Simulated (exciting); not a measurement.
SnP, 2 atoms in the cell. It takes space group Fm-3m (No. 225, cubic). Conventional cell: a = 5.559 Å, b = 5.559 Å, c = 5.559 Å, α = 90.00°, β = 90.00°, γ = 90.00°. Sn (site symmetry m-3m) is surrounded by 6 P at 2.78 Å. P (site symmetry m-3m) has 6 Sn at 2.78 Å as nearest neighbours. The cell comes from a database or a generator and needn't be the stable form of this composition.

| Property | Result |
| --- | --- |
| Program | exciting sodium |
| Task | single point |
| Functional | PBE |
| Potentials or basis | all-electron LAPW+lo, shipped species files, valence relativity iora* |
| rgkmax | 7.8 |
| k mesh | 8 × 8 × 8 |
| Occupations | gaussian, width 0.02 eV |
| Spin | no spin polarisation |
| outputlevel | normal |
| gmaxvr (cutoff of density and potential) | 14 1/bohr |
| lmaxapw (and lmaxmat) | 10 |
| lmaxvr | 8 |
| nempty | 10 |
| Valence relativity | iora* |
| epsengy | 1e-05 Ha |
| epspot | 1e-05 Ha |
| maxscl | 60 |
| Muffin-tin radii | Sn 2.3, P 2.0 bohr |

Potentials or basis: all-electron LAPW+lo, shipped species files, valence relativity iora*.

Command:

```bash
$ OMP_NUM_THREADS=1 exciting_smp
```

Hardware: 1 thread of Arm Neoverse V1, on a shared host.

Question: How long does it take, and how much memory?

Answer: It took 95 s on 1 thread of Arm Neoverse V1, on a shared host, peak memory 0.13 GiB. Counts: scf iterations 13, plane waves 303.
